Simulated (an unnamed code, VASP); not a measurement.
# One calculation of MgSe, two programs

File INCAR:

```
PREC = Accurate ; ENCUT = 520
EDIFF = 1E-7 ; ISMEAR = 0
SIGMA = 0.02 ; LREAL = F
LASPH = T ; NELM = 100
ALGO = Normal ; ISIF = 2
LWAVE = F ; LCHARG = F
GGA = PE ; NBANDS = 11
```

KPOINTS

```
regular mesh
0
Gamma
  8 8 8
```

The input POSCAR:

```
MgSe
1.0
    0.0000000000      3.0942582285      3.0942582285
    3.0942582285      0.0000000000      3.0942582285
    3.0942582285      3.0942582285      0.0000000000
Mg Se
1 1
Direct
    0.0000000000      0.0000000000      0.0000000000
    0.2500000000      0.2500000000      0.2500000000
```

Input for the unnamed code:

```yaml
crystal:
  lattice:
    - [0.0, 3.0942582285, 3.0942582285]
    - [3.0942582285, 0.0, 3.0942582285]
    - [3.0942582285, 3.0942582285, 0.0]
  atoms:
    - { symbol: Mg, position: [0.0, 0.0, 0.0] }
    - { symbol: Se, position: [0.25, 0.25, 0.25] }
basis:
  ecutwfc: 420
kpoints:
  mp_grid: { grid: [8, 8, 8] }
hamiltonian:
  xc: pbe
scf:
  occupations: { method: gaussian, width: 0.02 }
output:
  forces: true
  stress: true
  eigenvalues: true
```

Alike in both runs: task single point; functional PBE; k mesh 8 × 8 × 8; occupations gaussian, width 0.02 eV; no spin polarisation.

|  | VASP | unnamed code |
| --- | --- | --- |
| version | VASP 6.6.1 | unnamed code |
| potentials or method | VASP PAW PBE potentials, release 64 (Mg, Se) | scalar-relativistic, plane waves, PAW |
| plane-wave cutoff (eV) | 520 | 420 |
| valence electrons in the cell | 8 | 26 |

The unnamed code gave:

| Item | Value |
| --- | --- |
| gap on the k mesh at the Fermi level (eV) | 2.16 |
| least direct gap on the mesh (eV) | 2.16 |
| pressure (GPa) | -3.5 |

Task: Estimate VASP's values.

Result: gap on the k mesh at the Fermi level (eV): 2.15; least direct gap on the mesh (eV): 2.15; pressure (GPa): -3.6.

With one functional, cell and mesh, what is left measures potentials, basis and numerics. The two sets of potentials don't hold the same shells in valence.

How long it took:

|  | unnamed code | VASP |
| --- | --- | --- |
| wall time | 1.5 s | not given |
| run on | 1 thread | 1 core |
| processor | Intel Xeon Platinum 8488C (Sapphire Rapids) | Intel Xeon 6975P-C (Granite Rapids) |
| launch command | `dft run input.yaml --threads 1 --pin off --max-ram 2560MiB --backend cpu --events-out ev --progress --plain --runs-dir out` | `mpirun -np 1 vasp_std > vasp.out` |

Each time is that of a single run on a shared host, so it is rough. A time includes anything else that the run computed. The unnamed code was a development build. These times show the scale of the cost.
